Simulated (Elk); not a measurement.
## Momentum density of MgS (Fm-3m)

```
Mg S
1.0
     0.00000    2.60165    2.60165
     2.60165    0.00000    2.60165
     2.60165    2.60165    0.00000
Mg S
1 1
Direct
  0.00000 0.00000 0.00000
  0.50000 0.50000 0.50000
```

Conventional cell: a = 5.203 Å, b = 5.203 Å, c = 5.203 Å, α = 90.00°, β = 90.00°, γ = 90.00°. Around Mg (atom 1) lie 6 S at 2.60 Å. Around S (atom 2) lie 6 Mg at 2.60 Å.

Computed, not measured; unless marked otherwise by PBEsol, all-electron APW+lo in Elk 11.2.3 with local patches, scalar-relativistic. k mesh 10×10×10, Fermi-Dirac smearing of 0.027 eV, RKmax 7.5. Cell and positions are as listed in the database, not relaxed.

The momentum density of the 16 electrons in bands (cores left out) is summed up to 8 bohr⁻¹ and integrated over planes: J(p) = ∬ ρ(p) d²p⊥, in electrons a cell per bohr⁻¹, impulse approximation, no correlation correction.

Q: What are the directional profiles (Cartesian directions)?

A: 

| p (bohr⁻¹) | J[100] | J[110] | J[111] |
| --- | --- | --- | --- |
| 0.00 | 6.686 | 6.796 | 6.766 |
| 0.25 | 6.507 | 6.547 | 6.514 |
| 0.50 | 5.604 | 5.459 | 5.629 |
| 0.75 | 4.063 | 4.182 | 4.053 |
| 1.00 | 2.630 | 2.541 | 2.553 |
| 1.25 | 1.800 | 1.722 | 1.755 |
| 1.50 | 1.345 | 1.366 | 1.373 |
| 1.75 | 1.078 | 1.118 | 1.107 |
| 2.00 | 0.886 | 0.895 | 0.896 |
| 2.25 | 0.732 | 0.732 | 0.732 |
| 2.50 | 0.602 | 0.600 | 0.600 |
| 2.75 | 0.493 | 0.490 | 0.491 |
| 3.00 | 0.410 | 0.400 | 0.400 |
| 3.25 | 0.333 | 0.327 | 0.326 |
| 3.50 | 0.262 | 0.269 | 0.267 |
| 3.75 | 0.211 | 0.218 | 0.218 |
| 4.00 | 0.175 | 0.177 | 0.178 |

Q: How many electrons have |p| along the first direction under 4 bohr⁻¹, and how large is the anisotropy?

A: Twice the area under J[100] is 15.19 (the cutoff trims the planes, and the coarse grid in p adds an error of a per cent or so) of 16; the rest lies at higher momentum, in the tails that orthogonality to the cores and any tightly bound shells give, or beyond the cutoff. Against J[100], the largest difference is J[110] − J[100] near p = 0.50, -0.145, or -2.2 % of J(0).

Known limits: this read-out of Elk was held against a second program or published values on a few crystals only; momentum cutoff trims the tails of tight shells.

The Elk run behind this (2 atoms in its input) took 83 s of wall time on one thread of Arm Neoverse V1. Command: `OMP_NUM_THREADS=1 elk`. The host was shared with other jobs, which can slow a run.
